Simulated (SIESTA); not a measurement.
# Au in SIESTA: the effect of basis

Au:

```
Au
1.0
     0.00000    2.03500    2.03500
     2.03500    0.00000    2.03500
     2.03500    2.03500    0.00000
Au
1
Direct
  0.00000 0.00000 0.00000
```

Alike in all runs:

```yaml
Program: SIESTA 5.4.2
Task: band structure
Functional: PBEsol
Potentials_or_basis: PseudoDojo 0.4 standard (PBEsol files)
Grid_cutoff: 800 Ry
Energy_shift: 0.003 Ry
k_mesh: 11 × 11 × 11
Occupations: fermi-dirac, width 0.05 eV
Spin: no spin polarisation
```

```csv
basis,pressure (GPa)
SZ,30.3
SZP,-1.2
DZ,-2.6
DZP,?
TZP,2.0
TZDP,2.4
```

Q: What does the run with basis DZP give?

A: Pressure 3.2 GPa.

Caveats: short orbitals over semicore shells can move pressures by several GPa; the basis of atomic orbitals isn't converged, which shifts pressures, moduli and gaps; the basis has no polarisation orbitals (some runs); the pressure on the cell as given is tens of GPa (some runs).

Runs at the PBE level aren't shown here.

Timing: 6 timed runs behind this (PBEsol band structure) needed 3.5 to 29 s of wall time each (median 12 s), on one thread of Arm Neoverse V1. Launch command of the longest: `siesta < Au.fdf > Au.out 2>&1`. The hosts were shared with other jobs, which can slow a run.
